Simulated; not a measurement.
**Straining YHg**

Level of theory: DFT r2SCAN, scalar-relativistic, plane waves, PAW. Settings: 500 eV cutoff, 14×14×14 k-mesh, Gaussian smearing of 0.10 eV, no spin polarisation.

The relaxed crystal:

```yaml
crystal:
  lattice:
    - [3.70459, 0.00000, 0.00000]
    - [0.00000, 3.70459, 0.00000]
    - [0.00000, 0.00000, 3.70459]
  atoms:
    - { symbol: Y, position: [0.50000, 0.50000, 0.50000] }
    - { symbol: Hg, position: [0.00000, 0.00000, 0.00000] }
```

Deformation: biaxial strain in the a-b plane, with the length and tilt of c and the atoms relaxed, all within the symmetry that the strain leaves. Energies are extrapolated to zero smearing.

Spin–orbit coupling is left out, which can shift energies with elements as heavy as these.

```
strain (%)  ΔE (meV/atom) a (Å) b (Å) c (Å)
      -6.0           45.4  3.482  3.482  4.049
      -4.0           21.7  3.556  3.556  3.907
      -2.0            5.7  3.631  3.631  3.796
      +0.0            0.0  3.705  3.705  3.705
      +2.0            6.2  3.779  3.779  3.628
      +4.0           24.8  3.853  3.853  3.553
      +6.0           53.6  3.927  3.927  3.488
```

What stiffness (1/V) d²E/dε² at zero strain does a cubic fit over all points give?

A cubic fit gives (1/V) d²E/dε² = 172 GPa at zero strain (twice the biaxial modulus).

How does the free axis c answer a small strain?

Between the innermost points its strain is -1.13 times the applied one.

Wall times with 2 atoms in the input, where recorded: r2SCAN single point, 15 s on one thread of Arm Neoverse V1; r2SCAN cell relaxation (6 runs), 2 to 3.4 min each on one thread of Arm Neoverse V2. Launch command: `dft run input.yaml --threads 1 --pin off --max-ram 2560MiB --backend cpu --events-out ev --progress --plain --runs-dir out`. The times give a sense of scale, and aren't a controlled comparison. The hosts were shared, and the program was a development build.
